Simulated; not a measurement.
## CuO: the effect of strain

The system is CuO.

```
Cu O
1.0
     4.16094    0.00000    0.00000
     0.00000    4.16094    0.00000
     0.00000    0.00000    3.73214
Cu O
3 3
Cartesian
  2.0805 0.0000 1.8661
  0.0000 2.0805 1.8661
  0.0000 0.0000 0.0000
  0.0000 0.0000 1.8661
  2.0805 0.0000 0.0000
  0.0000 2.0805 0.0000
```

Measurements of this composition are mostly on another form, of space group No. 15.

Alike in all runs:

* Program: an electronic-structure code
* Task: relaxation of the atoms
* Functional: PBEsol
* Potentials or basis: built-in PAW
* Cutoff: 420 eV (not typed: the program's choice for these potentials)
* k mesh: 6 × 6 × 6
* Occupations: fermi-dirac, width 0.05 eV
* Spin: no spin polarisation
* Kind of strain: uniaxial

Each run relaxes the cell or the atoms first.

```tsv
strain	pressure (GPa)
-0.04	4.6
-0.02	-0.9
-0.01	-3.3
0	-5.4
0.01	?
0.02	-9.1
0.04	-12.2
```

Q: What does the run with strain 0.01 give?

A: Pressure -7.4 GPa.

Worked out: A parabola through the other rows of the pressure, of slope -188 GPa per unit of strain there, gives -7.4 GPa, against the run's -7.4.

Caveats: the relaxation stopped at its first step, so nothing moved; an odd number of electrons without spin polarisation forces a metal; a magnetic or distorted state may lie lower; the run has no spin polarisation; the PAW data sets come from PBE, with cores solved anew for the run's functional, which leaves a small shift of forces and pressure; the thresholds are loose for stress.

Run times: 7 timed runs behind this (PBEsol relaxation; inputs of 6 atoms) took 4.1 to 5.2 s of wall time each (median 4.4 s), on 2 threads of Arm Neoverse V2. Launch command: `dft run input.yaml --threads 2 --pin off --max-ram 5632MiB --backend cpu --events-out ev --progress --plain --runs-dir out`. The hosts were shared with other jobs. The program was a development build.
